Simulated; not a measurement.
The system is TaRu.

```xyz
2
Lattice="1.6541 -2.3416 0.0000 1.6541 2.3416 0.0000 0.0000 0.0000 4.1624" Properties=species:S:1:pos:R:3 pbc="T T T"
Ta    1.6541    0.0000    2.0812
Ru    0.0000    0.0000    0.0000
```

The cell comes from a database or a generator and needn't be the stable form of this composition.

- Program: an electronic-structure code
- Task: relaxation of cell and atoms
- Functional: PBE0
- Potentials or basis: built-in PAW
- Cutoff: 420 eV (not typed: the program's choice for these potentials)
- k mesh: 5 × 5 × 4
- Occupations: fermi-dirac, width 0.05 eV
- Spin: no spin polarisation

At the start: volume 16.12 Å³/atom.

Question: How do energy, volume and symmetry change on relaxing?

Answer: It ends after 5 steps and the volume is 15.77 Å³/atom (-2.2 %); space group Cmmm (No. 65, to 0.05 Å).

The path:
```csv
step,energy change (eV),largest force (eV/Å),volume (Å³)
1,0.0000,0.0000,32.24
2,-0.0186,0.0000,31.63
3,-0.0188,0.0000,31.54
4,-0.0188,0.0000,31.55
5,-0.0185,0.0000,31.55
```

Final structure:
```yaml
crystal:
  lattice:
    - [1.64529, -2.33942, 0.00000]
    - [1.64529, 2.33942, 0.00000]
    - [0.00000, 0.00000, 4.09842]
  atoms:
    - { symbol: Ta, position: [0.50000, 0.50000, 0.50000] }
    - { symbol: Ru, position: [0.00000, 0.00000, 0.00000] }
```

Caveat: the k mesh is coarse (spacing up to 0.47 Å⁻¹), so the values aren't converged, least of all with exact exchange; the plane-wave basis is chosen anew once the cell has moved, so the energies of steps on either side of that aren't comparable; the PAW data sets come from PBE, with cores solved anew for the run's functional, which leaves a small shift of forces and pressure.

A run of the PBE0 cell relaxation behind this (2 atoms in its input) took 78 s (wall time) on 2 threads of AMD EPYC 7R32 (Zen 2), with a peak memory of 0.93 GiB. The command was `dft run input.yaml --threads 2 --pin off --max-ram 5632MiB --backend cpu --events-out ev --progress --plain --runs-dir out`. The host was shared, so the time is rough. The program was a development build.
